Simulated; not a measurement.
# ZrS: equation of state, part 2 of 2

Aim: scale the cell of ZrS up and down at fixed shape and fractional positions, and get the equilibrium volume and bulk modulus with LAPW, PAW and all-electron datasets made for the crystal.

DFT PBE; a Materials Project cell. «Crystal datasets» are all-electron PAW datasets made for this crystal.

**7. Volume × 1.02, LAPW**

input.yaml

```yaml
crystal:
  lattice:
    - [0.0, 2.6408827315, 2.6408827315]
    - [2.6408827315, 0.0, 2.6408827315]
    - [2.6408827315, 2.6408827315, 0.0]
  atoms:
    - { symbol: Zr, position: [0.0, 0.0, 0.0] }
    - { symbol: S, position: [0.5, 0.5, 0.5] }
kpoints:
  mp_grid: { grid: [11, 11, 11] }
scf:
  occupations: { method: fermi_dirac, width: 0.05 }
hamiltonian:
  xc: pbe
  pseudopotentials: { kind: all_electron, lapw: { basis_error: 0.0005 } }
output:
  forces: true
  stress: true
  eigenvalues: true
```

Log, cut to the lines that bear on the results:

```text
LAPW: plane waves up to 7.701 Å⁻¹, error target 5.0e-4 eV per atom; small_component_spin mean_spin; S in spheres of 1.195 Å, 14 of its electrons in bands, Dirac shells []; Zr in spheres of 1.446 Å, 28 of its electrons in bands, Dirac shells []
[...]
Pseudopotentials: kind: all_electron
Pseudopotential: Zr, LAPW, valence charge 28, Koelling and Harmon's equation, gaussian nucleus
Pseudopotential: S, LAPW, valence charge 14, Koelling and Harmon's equation, gaussian nucleus
Functional definition: PBE
[...]
Crystal: 2 atoms, lattice volume = 36.836 Å³
Basis set: ecut = 225.96351584159942 eV, 283 PW (Γ), exchange–correlation at level 2
Bands: 26, of which v1, the nominal top of the filled ones, is band 21 counted from 1 (20 counted from 0)
Symmetry: 48 space group operations
Space group: Fm-3m (ITA 225), of the structure as read, at distance tolerance 3.3e-5 Å
k-points: 56 of 1331
[...]
SCF iter   1: F=—  HF=-108792.708152 eV  |F-HF|=—  |Δ(HF+E_count)|=         —  Δρ=2.61e-2  dr2=4.57e-1  ethr=1.09e-3  ⟨swp⟩=2.1  Hψ=9286  notcnv=0
[...]
the basis was enlarged: its passes take 486.3 KiB over the memory plan, 1 of 1 planned eigensolver slots
[...]
SCF iter   9: F=-108792.554626 eV  HF=-108792.554627 eV  |F-HF|=1.71e-8  |Δ(HF+E_count)|=   3.51e-9  Δρ=6.15e-6  dr2=2.41e-8  ethr=3.47e-10  ⟨swp⟩=2.0  Hψ=4407  notcnv=0
[...]
SCF converged after 9 iterations
Free energy (F): -108792.554626 eV
[...]
E sigma→0 (E₀):  -108792.547326 eV
Entropy (-TS):   -0.014600 eV (-7.300 meV/atom)
Fermi energy:    15.917003 eV
[...]
--- Forces (eV/Å), atoms counted from 1 ---
  atom   1  Zr    -0.00000000     0.00000000     0.00000000
  atom   2  S      0.00000000     0.00000000    -0.00000000
[...]
--- Stress (GPa, compression-positive) ---
       -3.700412      -0.000000       0.000000
       -0.000000      -3.700412      -0.000000
        0.000000      -0.000000      -3.700412
  P = ⅓ Tr σ = -3.7004 GPa (-37.004 kbar)
--- Band table (eV; the first three rows and the last of 56) ---
[...]
```

Run time: 12 s. Hardware: 1 thread, shared host.

Read from it: pressure -3.70 GPa; no gap.

**8. Volume × 1.02, PAW**

input.yaml: that of step 7 with these lines changed.

```diff
@@ -14,3 +14,3 @@
   xc: pbe
-  pseudopotentials: { kind: all_electron, lapw: { basis_error: 0.0005 } }
+  pseudopotentials: { kind: paw }
 output:
@@ -19 +19,2 @@
   eigenvalues: true
+  efg: { contact_densities: true }
```

Log, cut to the lines that bear on the results:

```text
Zr: output.efg is read without spin–orbit coupling, which moves field gradients at and beside such atoms by some per cent and up to a factor of two; PAW files take it under magnetization.noncollinear and magnetization.spin_orbit
[...]
[... 4 set-up lines as earlier in the session ...]
[...]
Crystal: 2 atoms, lattice volume = 36.836 Å³
Basis set: ecut = 420 eV, 725 PW (Γ), exchange–correlation on 50×50×50 points (8 copies of the dense FFT grid, shifted against one another)
Bands: 13, of which v1, the nominal top of the filled ones, is band 9 counted from 1 (8 counted from 0)
[... 2 set-up lines as earlier in the session ...]
k-points: 56 of 1331
[...]
  atom   1  Zr    -0.00000000     0.00000000     0.00000000
  atom   2  S      0.00000000     0.00000000     0.00000000
[...]
--- Stress (GPa, compression-positive) ---
       -3.735785      -0.000000       0.000000
       -0.000000      -3.735785      -0.000000
       -0.000000       0.000000      -3.735785
  P = ⅓ Tr σ = -3.7358 GPa (-37.358 kbar)
--- PAW observables at the nuclei: V_zz in 10²¹ V/m², potentials from the cell's mean, atoms counted from 1 ---
  atom   1  Zr V_zz =    +0.000000   η = 0.0000   by run symmetry: forbidden
            electrostatic potential = -5926.853767 V   contact ρ = 490503.841268 e/Å³
  atom   2  S  V_zz =    -0.000000   η = 0.0000   by run symmetry: forbidden
            electrostatic potential = -1638.787030 V   contact ρ = 19763.688144 e/Å³
--- Band table (eV; the first three rows and the last of 56) ---
  k-point 0: bands = ["-35.7251", "-13.6906", "-13.6906", "-13.6906", "-1.4587", "10.7752", "10.7752", "10.7752", "13.0124", "13.0124", "13.0124", "13.6654", "13.6654", "16.0304", "21.5121", "26.2469", "26.2469"]
[...]
```

Wall time 3.7 s (1 thread, shared host).

Read from it: pressure -3.74 GPa; no gap.

**9. Volume × 1.04, LAPW**

input.yaml

```yaml
crystal:
  lattice:
    - [0.0, 2.6580318012, 2.6580318012]
    - [2.6580318012, 0.0, 2.6580318012]
    - [2.6580318012, 2.6580318012, 0.0]
  atoms:
    - { symbol: Zr, position: [0.0, 0.0, 0.0] }
    - { symbol: S, position: [0.5, 0.5, 0.5] }
kpoints:
  mp_grid: { grid: [11, 11, 11] }
scf:
  occupations: { method: fermi_dirac, width: 0.05 }
hamiltonian:
  xc: pbe
  pseudopotentials: { kind: all_electron, lapw: { basis_error: 0.0005 } }
output:
  forces: true
  stress: true
  eigenvalues: true
```

Log, cut to the lines that bear on the results:

```text
LAPW: plane waves up to 7.653 Å⁻¹, error target 5.0e-4 eV per atom; small_component_spin mean_spin; S in spheres of 1.203 Å, 14 of its electrons in bands, Dirac shells []; Zr in spheres of 1.455 Å, 28 of its electrons in bands, Dirac shells []
[...]
[... 4 set-up lines as earlier in the session ...]
[...]
Crystal: 2 atoms, lattice volume = 37.559 Å³
Basis set: ecut = 223.15699900514244 eV, 283 PW (Γ), exchange–correlation at level 2
Bands: 26, of which v1, the nominal top of the filled ones, is band 21 counted from 1 (20 counted from 0)
[... 2 set-up lines as earlier in the session ...]
k-points: 56 of 1331
[...]
SCF iter   1: F=—  HF=-108792.689186 eV  |F-HF|=—  |Δ(HF+E_count)|=         —  Δρ=2.59e-2  dr2=4.65e-1  ethr=1.10e-3  ⟨swp⟩=2.0  Hψ=9283  notcnv=0
[...]
the basis was enlarged: its passes take 541.0 KiB over the memory plan, 1 of 1 planned eigensolver slots
[...]
SCF iter   9: F=-108792.532989 eV  HF=-108792.532989 eV  |F-HF|=1.79e-8  |Δ(HF+E_count)|=   7.96e-9  Δρ=6.31e-6  dr2=2.61e-8  ethr=3.96e-10  ⟨swp⟩=2.0  Hψ=4409  notcnv=0
[...]
SCF converged after 9 iterations
Free energy (F): -108792.532989 eV
[...]
E sigma→0 (E₀):  -108792.525499 eV
Entropy (-TS):   -0.014980 eV (-7.490 meV/atom)
Fermi energy:    15.577781 eV
[...]
--- Forces (eV/Å), atoms counted from 1 ---
  atom   1  Zr    -0.00000000    -0.00000000     0.00000000
  atom   2  S      0.00000000    -0.00000000     0.00000000
[...]
--- Stress (GPa, compression-positive) ---
       -5.858481      -0.000000       0.000000
       -0.000000      -5.858481       0.000000
        0.000000       0.000000      -5.858481
  P = ⅓ Tr σ = -5.8585 GPa (-58.585 kbar)
--- Band table (eV; the first three rows and the last of 56) ---
[...]
```

Run time: 12 s. Hardware: 1 thread, shared host.

This run gives: pressure -5.86 GPa; no gap.

**10. Volume × 1.04, PAW**

input.yaml: that of step 9 with these lines changed.

```diff
@@ -14,3 +14,3 @@
   xc: pbe
-  pseudopotentials: { kind: all_electron, lapw: { basis_error: 0.0005 } }
+  pseudopotentials: { kind: paw }
 output:
@@ -19 +19,2 @@
   eigenvalues: true
+  efg: { contact_densities: true }
```

Log, cut to the lines that bear on the results:

```text
Zr: output.efg is read without spin–orbit coupling, which moves field gradients at and beside such atoms by some per cent and up to a factor of two; PAW files take it under magnetization.noncollinear and magnetization.spin_orbit
[...]
[... 4 set-up lines as earlier in the session ...]
[...]
Crystal: 2 atoms, lattice volume = 37.559 Å³
Basis set: ecut = 420 eV, 725 PW (Γ), exchange–correlation on 54×54×54 points (8 copies of the dense FFT grid, shifted against one another)
Bands: 13, of which v1, the nominal top of the filled ones, is band 9 counted from 1 (8 counted from 0)
[... 2 set-up lines as earlier in the session ...]
k-points: 56 of 1331
[...]
  atom   1  Zr    -0.00000000    -0.00000000    -0.00000000
  atom   2  S      0.00000000    -0.00000000    -0.00000000
[...]
--- Stress (GPa, compression-positive) ---
       -5.891235      -0.000000       0.000000
       -0.000000      -5.891235       0.000000
       -0.000000       0.000000      -5.891235
  P = ⅓ Tr σ = -5.8912 GPa (-58.912 kbar)
--- PAW observables at the nuclei: V_zz in 10²¹ V/m², potentials from the cell's mean, atoms counted from 1 ---
  atom   1  Zr V_zz =    -0.000000   η = 0.0000   by run symmetry: forbidden
            electrostatic potential = -5926.435113 V   contact ρ = 490503.430961 e/Å³
  atom   2  S  V_zz =    +0.000000   η = 0.0000   by run symmetry: forbidden
            electrostatic potential = -1638.432712 V   contact ρ = 19763.831596 e/Å³
--- Band table (eV; the first three rows and the last of 56) ---
  k-point 0: bands = ["-36.0786", "-14.0420", "-14.0420", "-14.0420", "-1.6782", "10.4734", "10.4734", "10.4734", "12.7427", "12.7427", "12.7427", "13.3776", "13.3776", "15.5676", "21.1966", "25.7730", "25.7730"]
[...]
```

Run time: 3.7 s. Hardware: 1 thread, shared host.

Result: pressure -5.89 GPa; no gap.

**11. Volume × 1.04, crystal datasets**

input.yaml: that of step 10 with these lines changed.

```diff
@@ -14,3 +14,3 @@
   xc: pbe
-  pseudopotentials: { kind: paw }
+  pseudopotentials: { kind: all_electron, datasets: crystal }
 output:
```

Log, cut to the lines that bear on the results:

```text
[...]
band count auto-derived: 15 (N_el = 18.0; filled up to band 9; 13 by the electrons, moments and atoms)
Zr: output.efg is read without spin–orbit coupling, which moves field gradients at and beside such atoms by some per cent and up to a factor of two; PAW files take it under magnetization.noncollinear and magnetization.spin_orbit
[...]
[... 1 set-up line as earlier in the session ...]
Pseudopotential: Zr, paw, valence charge 12, recommended cutoff 240 eV (normal), Koelling and Harmon's equation, gaussian nucleus
Pseudopotential: S, paw, valence charge 6, recommended cutoff 240 eV (normal), Koelling and Harmon's equation, gaussian nucleus
[... 1 set-up line as earlier in the session ...]
[...]
Crystal: 2 atoms, lattice volume = 37.559 Å³
Basis set: ecut = 240 eV, 331 PW (Γ), exchange–correlation on 40×40×40 points (8 copies of the dense FFT grid, shifted against one another)
[...]
--- Forces (eV/Å), atoms counted from 1 ---
  atom   1  Zr    -0.00000000     0.00000000    -0.00000000
  atom   2  S      0.00000000     0.00000000    -0.00000000
[...]
--- Stress (GPa, compression-positive) ---
       -5.858077       0.000000      -0.000000
        0.000000      -5.858077       0.000000
        0.000000      -0.000000      -5.858077
  P = ⅓ Tr σ = -5.8581 GPa (-58.581 kbar)
--- PAW observables at the nuclei: V_zz in 10²¹ V/m², potentials from the cell's mean, atoms counted from 1 ---
  atom   1  Zr V_zz =    +0.000000   η = 0.0000   by run symmetry: forbidden
            electrostatic potential = -5926.469157 V   contact ρ = 490570.262376 e/Å³
  atom   2  S  V_zz =    -0.000000   η = 0.0000   by run symmetry: forbidden
            electrostatic potential = -1638.329075 V   contact ρ = 19781.922364 e/Å³
--- Band table (eV; the first three rows and the last of 56) ---
  k-point 0: bands = ["-34.5322", "-12.4963", "-12.4963", "-12.4963", "-0.1324", "12.0185", "12.0185", "12.0185", "14.2890", "14.2890", "14.2890", "14.9242", "14.9242", "17.1124"]
[...]
```

Wall time 6.4 s (1 thread, shared host).

In short: pressure -5.86 GPa; no gap.

**12. All volumes together**

The rows at scale 1 come from earlier runs of the unscaled cell with the same settings.

| method | volume (Å³/atom) | F above the lowest (meV/atom) | pressure (GPa) |
| --- | --- | --- | --- |
| LAPW | 17.335 | 6.6 | 4.42 |
| LAPW | 17.696 | 0.1 | 1.41 |
| LAPW | 18.057 | 0.0 | -1.29 |
| LAPW | 18.418 | 5.7 | -3.70 |
| LAPW | 18.779 | 16.5 | -5.86 |
| PAW | 17.335 | 6.4 | 4.38 |
| PAW | 17.696 | 0.0 | 1.37 |
| PAW | 18.057 | 0.0 | -1.33 |
| PAW | 18.418 | 5.8 | -3.74 |
| PAW | 18.779 | 16.7 | -5.89 |
| crystal datasets | 17.335 | – | 4.42 |
| crystal datasets | 18.057 | – | -1.29 |
| crystal datasets | 18.779 | – | -5.86 |

**13. What came out**

What follows sums up all 2 parts.

```
                      quantity           value
     equilibrium volume (LAPW)  17.880 Å³/atom
           bulk modulus (LAPW)         133 GPa
its pressure derivative (LAPW)             4.5
      equilibrium volume (PAW)  17.874 Å³/atom
            bulk modulus (PAW)         133 GPa
 its pressure derivative (PAW)             4.5
```

**Reading.** A third-order Birch-Murnaghan fit to the LAPW pressures puts zero pressure at 17.88 Å³/atom, -1.0 % from the given cell, with a bulk modulus of 133 GPa. PAW's volume lies -0.03 % and its modulus less than 0.1 % from LAPW's. No thermal or zero-point expansion is included.
